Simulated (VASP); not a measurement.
# Sr2SnO4 (I4/mmm) in VASP: reference runs, part 2 of 2

VASP 6.6.1. Earlier steps stand in the parts before.

## (3) Single point, PBE

Input file INCAR:

```
SYSTEM = Sr2SnO4
PREC = Accurate
ENCUT = 520
EDIFF = 1E-7
ISMEAR = -1
SIGMA = 0.05
LREAL = .FALSE.
LASPH = .TRUE.
NELM = 60
ALGO = Normal
ISIF = 2
LWAVE = .FALSE.
LCHARG = .FALSE.
GGA = PE
NBANDS = 38
```

Input file KPOINTS:

```
Automatic mesh
0
G
  9 9 9
  0 0 0
```

Input file POSCAR:

```
Sr2SnO4
1.0
   -2.0185000000      2.0185000000      6.2650000000
    2.0185000000     -2.0185000000      6.2650000000
    2.0185000000      2.0185000000     -6.2650000000
Sn Sr O
1 2 4
Direct
    0.0000000000      0.0000000000      0.0000000000
    0.6470000000      0.6470000000      0.0000000000
    0.3530000000      0.3530000000      0.0000000000
    0.5000000000      0.0000000000      0.5000000000
    0.0000000000      0.5000000000      0.5000000000
    0.8470000000      0.8470000000      0.0000000000
    0.1530000000      0.1530000000      0.0000000000
```

Potentials or basis: VASP PAW PBE potentials, release 64 (Sn_d, Sr_sv, O).

Run with:

```sh
$ cat potpaw_PBE.64/Sn_d/POTCAR potpaw_PBE.64/Sr_sv/POTCAR potpaw_PBE.64/O/POTCAR > POTCAR
$ mpirun -np 1 vasp_std > vasp.out
```

OUTCAR:

```text
SYSTEM = Sr2SnO4
   PREC = Accurate
   ENCUT = 520
   EDIFF = 1E-7
   ISMEAR = -1
   LREAL = .FALSE.
   LASPH = .TRUE.
   NELM = 60
   ISIF = 2
   GGA = PE

 ion  position               nearest neighbor table
   1  0.000  0.000  0.000-   6 1.92   7 1.92   4 2.02   5 2.02   5 2.02   4 2.02   2 3.40   3 3.40
                             2 3.40   3 3.40   2 3.40   3 3.40   2 3.40   3 3.40   2 4.42   3 4.42
   2  0.647  0.647  0.000-   6 2.51   4 2.73   5 2.73   5 2.73   4 2.73   7 2.86   7 2.86   7 2.86
                             7 2.86   1 3.40   1 3.40   1 3.40   1 3.40   3 3.68   3 3.85   3 3.85
   3  0.353  0.353  0.000-   7 2.51   4 2.73   5 2.73   4 2.73   5 2.73   6 2.86   6 2.86   6 2.86
                             6 2.86   1 3.40   1 3.40   1 3.40   1 3.40   2 3.68   2 3.85   2 3.85
   4  0.500  0.000  0.500-   1 2.02   1 2.02   3 2.73   2 2.73   3 2.73   2 2.73
   5  0.000  0.500  0.500-   1 2.02   1 2.02   2 2.73   3 2.73   3 2.73   2 2.73
   6  0.847  0.847  0.000-   1 1.92   2 2.51   3 2.86   3 2.86   3 2.86   3 2.86
   7  0.153  0.153  0.000-   1 1.92   3 2.51   2 2.86   2 2.86   2 2.86   2 2.86

  LATTYP: Found a body centered tetragonal cell.
 ALAT       =     4.0370000000
 C/A-ratio  =     3.1037899430

  Lattice vectors:

[... 197 lines left out ...]
  band No.  band energies     occupation
      1     -29.4104      2.00000
      2     -29.3465      2.00000
      3     -16.6441      2.00000
      4     -16.6232      2.00000
      5     -15.4928      2.00000
      6     -15.4275      2.00000
[... 973 lines left out ...]
     37      12.6374      0.00000
     38      12.8270      0.00000

 [... further k-points ...]

------------------------ aborting loop because EDIFF is reached ----------------------------------------

  FORCE on cell =-STRESS in cart. coord.  units (eV):
  Direction    XX          YY          ZZ          XY          YZ          ZX
  --------------------------------------------------------------------------------------
  -------------------------------------------------------------------------------------
  Total        5.2237439      5.2237439     11.9852058      0.0000000      0.0000000     -0.0000000
  in kB       81.9698015     81.9698015    188.0691245      0.0000000      0.0000000     -0.0000000
  external PRESSURE =     117.3362425 kB  Pullay stress =       0.0000000 kB

 VOLUME and BASIS-vectors are now :
 -----------------------------------------------------------------------------
  energy-cutoff  :      520.00
  volume of cell :      102.10
      direct lattice vectors                 reciprocal lattice vectors
    -2.018500000  2.018500000  6.265000000     0.000000000  0.247708695  0.079808460
     2.018500000 -2.018500000  6.265000000     0.247708695  0.000000000  0.079808460
     2.018500000  2.018500000 -6.265000000     0.247708695  0.247708695  0.000000000

 POSITION                                       TOTAL-FORCE (eV/Angst)
 -----------------------------------------------------------------------------------
      0.00000      0.00000      0.00000        -0.000000     -0.000000      0.000000
      0.00000      0.00000      8.10691        -0.000000     -0.000000     -0.244464
      0.00000      0.00000      4.42309        -0.000000     -0.000000      0.244464
      0.00000      2.01850      0.00000        -0.000000     -0.000000      0.000000
      2.01850      0.00000      0.00000        -0.000000     -0.000000      0.000000
      0.00000      0.00000     10.61291         0.000000      0.000000     -3.858877
      0.00000      0.00000      1.91709         0.000000      0.000000      3.858877
 -----------------------------------------------------------------------------------
    total drift:                               -0.000000      0.000000     -0.000000

  FREE ENERGIE OF THE ION-ELECTRON SYSTEM (eV)
  ---------------------------------------------------
  free  energy   TOTEN  =       -42.8821567282 eV

  energy  without entropy=      -42.8821567282  energy(sigma->0) =      -42.88215673
```

stdout:

```text
POSCAR found type information on POSCAR SnSrO
 POSCAR found :  3 types and       7 ions
 scaLAPACK will be used
 LDA part: xc-table for (Slater+PW92), standard interpolation
 POSCAR, INCAR and KPOINTS ok, starting setup
 FFT: planning ... GRIDC
 FFT: planning ... GRID_SOFT
 FFT: planning ... GRID
 WAVECAR not read
 entering main loop
```

Wall time 14 min (1 thread of Intel Xeon Platinum 8488C (Sapphire Rapids), shared host); peak memory 0.56 GiB.

Results:

```yaml
Free_energy: -42.8822 eV
Pressure: 11.7 GPa
Largest_force: 3.859 eV/Å
Band_gap_on_the_k_mesh: 3.37 eV, indirect (least direct gap 3.94 eV)
```

Forces in eV/Å, atoms in the order of the input:
```
Sn   0.000  0.000  0.000
Sr   0.000  0.000 -0.244
Sr   0.000  0.000  0.244
O    0.000  0.000  0.000
O    0.000  0.000  0.000
O    0.000  0.000 -3.859
O    0.000  0.000  3.859
```

Stress tensor (GPa, compression positive):
```
 8.20  0.00  0.00
 0.00  8.20  0.00
 0.00  0.00 18.81
```

Caveat: spin-orbit coupling is left out, which moves the levels of the heavy elements; an odd mesh through Γ misses points on the zone boundary, where band edges often lie; forces of over 1 eV/Å show positions far from the minimum, so gaps and moduli don't describe the material at rest. PBE gaps usually lie below the measured ones, often by a third to a half.

## (4) Single point, PBE (atoms moved at random, drawn with an rms of 0.05 Å)

Input file INCAR:

```
SYSTEM = Sr2SnO4
ALGO = Normal
EDIFF = 1E-7
ENCUT = 520
GGA = PE
ISIF = 2
ISMEAR = -1
LASPH = .TRUE.
LCHARG = .FALSE.
LREAL = .FALSE.
LWAVE = .FALSE.
NBANDS = 38
NELM = 60
PREC = Accurate
SIGMA = 0.05
```

Input file KPOINTS:

```
k-points
0
G
  9 9 9
  0 0 0
```

Input file POSCAR:

```
Sr2SnO4
1.0
   -2.0185000000      2.0185000000      6.2650000000
    2.0185000000     -2.0185000000      6.2650000000
    2.0185000000      2.0185000000     -6.2650000000
Sn Sr O
1 2 4
Direct
    0.0125040000     -0.0071170000     -0.0008320000
    0.6365970000      0.6309830000     -0.0210410000
    0.3480010000      0.3719560000      0.0095390000
    0.4970120000      0.0038160000      0.5084580000
   -0.0111860000      0.4951610000      0.4832630000
    0.8479000000      0.8390210000     -0.0024240000
    0.1532540000      0.1502530000     -0.0030000000
```

Potentials or basis: VASP PAW PBE potentials, release 64 (Sn_d, Sr_sv, O).

Run with:

```sh
$ cat potpaw_PBE.64/Sn_d/POTCAR potpaw_PBE.64/Sr_sv/POTCAR potpaw_PBE.64/O/POTCAR > POTCAR
$ mpirun -np 1 vasp_std > vasp.out
```

OUTCAR:

```text
SYSTEM = Sr2SnO4
   EDIFF = 1E-7
   ENCUT = 520
   GGA = PE
   ISIF = 2
   ISMEAR = -1
   LASPH = .TRUE.
   LREAL = .FALSE.
   NELM = 60
   PREC = Accurate

 ion  position               nearest neighbor table
   1  0.013  0.993  0.999-   7 1.88   6 1.99   4 1.99   5 2.00   5 2.04   4 2.06   3 3.30   2 3.31
                             2 3.32   3 3.38   2 3.39   2 3.41   3 3.43   3 3.51   3 4.41
   2  0.637  0.631  0.979-   6 2.51   4 2.68   5 2.70   5 2.72   4 2.81   7 2.81   7 2.85   7 2.86
                             7 2.91   1 3.31   1 3.32   1 3.39   1 3.41   3 3.62   3 3.83   3 3.83
   3  0.348  0.372  0.010-   7 2.53   4 2.65   5 2.71   4 2.71   5 2.73   6 2.76   6 2.83   6 2.89
                             6 2.95   1 3.30   1 3.38   1 3.43   1 3.51   2 3.62   2 3.83   2 3.83
   4  0.497  0.004  0.508-   1 1.99   1 2.06   3 2.65   2 2.68   3 2.71   2 2.81
   5  0.989  0.495  0.483-   1 2.00   1 2.04   2 2.70   3 2.71   2 2.72   3 2.73
   6  0.848  0.839  0.998-   1 1.99   2 2.51   3 2.76   3 2.83   3 2.89   3 2.95
   7  0.153  0.150  0.997-   1 1.88   3 2.53   2 2.81   2 2.85   2 2.86   2 2.91

  LATTYP: Found a body centered tetragonal cell.
 ALAT       =     4.0370000000
 C/A-ratio  =     3.1037899430

  Lattice vectors:

 A1 = (  -2.0185000000,   2.0185000000,   6.2650000000)
[... 197 lines left out ...]
      1     -29.4470      2.00000
      2     -29.2471      2.00000
      3     -16.7719      2.00000
      4     -16.7129      2.00000
      5     -15.6327      2.00000
      6     -15.5584      2.00000
[... 973 lines left out ...]
     37      11.3786      0.00000
     38      11.8995      0.00000

 [... further k-points ...]

------------------------ aborting loop because EDIFF is reached ----------------------------------------

  FORCE on cell =-STRESS in cart. coord.  units (eV):
  Direction    XX          YY          ZZ          XY          YZ          ZX
  --------------------------------------------------------------------------------------
  -------------------------------------------------------------------------------------
  Total        5.4206907      5.4343234     11.2314842      0.0464567     -0.0517087      0.2985388
  in kB       85.0602461     85.2741671    176.2418963      0.7289887     -0.8114014      4.6846033
  external PRESSURE =     115.5254365 kB  Pullay stress =       0.0000000 kB

 VOLUME and BASIS-vectors are now :
 -----------------------------------------------------------------------------
  energy-cutoff  :      520.00
  volume of cell :      102.10
      direct lattice vectors                 reciprocal lattice vectors
    -2.018500000  2.018500000  6.265000000     0.000000000  0.247708695  0.079808460
     2.018500000 -2.018500000  6.265000000     0.247708695  0.000000000  0.079808460
     2.018500000  2.018500000 -6.265000000     0.247708695  0.247708695  0.000000000

 POSITION                                       TOTAL-FORCE (eV/Angst)
 -----------------------------------------------------------------------------------
      3.99572      0.03793      0.03896         0.578657     -0.973537     -2.419499
      1.96470      1.98736      1.80821         0.099116      0.164047      0.265052
      0.06761     -0.02910      4.45077        -0.296514      0.127664     -0.116846
      0.03081      2.02184     -0.04780        -0.115217      0.551020      0.244246
     -0.02097      1.97190      6.26946        -0.212444      0.117045      0.076447
      1.99568      2.03153      4.31875        -0.100649      0.002321     -2.459595
      2.00639      2.01850     -4.34473         0.047051      0.011439      4.410195
 -----------------------------------------------------------------------------------
    total drift:                               -0.000085      0.000082     -0.000624

  FREE ENERGIE OF THE ION-ELECTRON SYSTEM (eV)
  ---------------------------------------------------
  free  energy   TOTEN  =       -42.8857299749 eV

  energy  without entropy=      -42.8857299749  energy(sigma->0) =      -42.88572997
```

stdout:

```text
POSCAR found type information on POSCAR SnSrO
 POSCAR found :  3 types and       7 ions
 scaLAPACK will be used
 LDA part: xc-table for (Slater+PW92), standard interpolation
 POSCAR, INCAR and KPOINTS ok, starting setup
 FFT: planning ... GRIDC
 FFT: planning ... GRID_SOFT
 FFT: planning ... GRID
 WAVECAR not read
 entering main loop
```

Run time: 55 min. Hardware: 1 thread of Intel Xeon Platinum 8488C (Sapphire Rapids), shared host; peak memory 1.3 GiB.

Results:

```yaml
Free_energy: -42.8857 eV
Pressure: 11.6 GPa
Largest_force: 4.410 eV/Å
Band_gap_on_the_k_mesh: 3.35 eV, indirect (least direct gap 3.78 eV)
```

Forces in eV/Å, atoms in the order of the input:
```
Sn   0.579 -0.974 -2.419
Sr   0.099  0.164  0.265
Sr  -0.297  0.128 -0.117
O   -0.115  0.551  0.244
O   -0.212  0.117  0.076
O   -0.101  0.002 -2.460
O    0.047  0.011  4.410
```

Caveat: spin-orbit coupling is left out, which moves the levels of the heavy elements; an odd mesh through Γ misses points on the zone boundary, where band edges often lie.
